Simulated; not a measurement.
This script for the DFT code, driven from Python starts 3 runs on NaCN, space group Imm2. What input does the engine get in each?

The script, `terms.py`:
```python
"""Taking single terms out of the free energy of NaCN."""

import warnings

import dft as az
from ase import Atoms


def main() -> None:
    warnings.simplefilter("ignore", az.DeckWarning)

    atoms = Atoms(
        ["Na", "C", "N"],
        scaled_positions=[
            [0.011418, 0.011418, 0.0],
            [0.616131, 0.116131, 0.5],
            [0.372451, 0.872451, 0.5],
        ],
        cell=[
            [-1.842826, 2.805212, 2.414866],
            [1.842826, -2.805212, 2.414866],
            [1.842826, 2.805212, -2.414866],
        ],
        pbc=True,
    )
    system = az.Crystal.from_ase(atoms)

    base = system.calculation().kpoints(8).occupations("fixed")
    with_term = base.functional("revpbe", dispersion="d4").basis(420).cutoff_correction(570).run(threads=1).report
    without = base.functional("revpbe").basis(420).run(threads=1).report
    finer = base.functional("revpbe").basis(570).run(threads=1).report
    removed = az.free_energy_without(with_term, az.EnergyTerm.DISPERSION)
    print(f"dispersion term            {with_term['components']['e_disp']:.5f} eV")
    print(f"F less dispersion          {removed:.5f} eV, run without it {without['free_energy_ev']:.5f} eV")
    print(f"F less smearing term       {az.free_energy_without(without, az.EnergyTerm.SMEARING):.5f} eV")
    print(f"estimated gain to 570 eV   {with_term['cutoff_correction']['energy_ev']:.5f} eV, found {finer['free_energy_ev'] - without['free_energy_ev']:.5f} eV")


if __name__ == "__main__":
    main()
```

Run 1:
```yaml
crystal:
  lattice:
    - [-1.842826, 2.805212, 2.414866]
    - [1.842826, -2.805212, 2.414866]
    - [1.842826, 2.805212, -2.414866]
  atoms:
    - { symbol: Na, position: [0.011418, 0.011418, -2.906408282266152e-19] }
    - { symbol: C, position: [0.616131, 0.116131, 0.5] }
    - { symbol: "N", position: [0.372451, 0.872451, 0.5] }
basis:
  ecutwfc: 420.0
kpoints:
  mp_grid:
    grid: [8, 8, 8]
hamiltonian:
  xc: revpbe
  dispersion: d4
scf:
  occupations:
    method: fixed
output:
  cutoff_correction: 570.0
```

Run 2, against run 1:
```diff
-  dispersion: d4
-output:
-  cutoff_correction: 570.0
```

Run 3, against run 1:
```diff
-  ecutwfc: 420.0
+  ecutwfc: 570.0
-  dispersion: d4
-output:
-  cutoff_correction: 570.0
```

```console
$ python terms.py
dispersion term            -0.41853 eV
F less dispersion          -2126.07277 eV, run without it -2126.07277 eV
F less smearing term       -2126.07277 eV
estimated gain to 570 eV   -0.00781 eV, found -0.00792 eV
```

Reading the output:
- Total energies depend on the potentials; only differences at equal settings carry meaning. A total without «per atom» is that of the whole cell that was run.
- The structure comes from a database of computed cells and needn't be a stable or known phase.
- Wall time of the script: 14 s on 1 thread of Arm Neoverse V2 (shared host), peak memory 0.49 GiB.
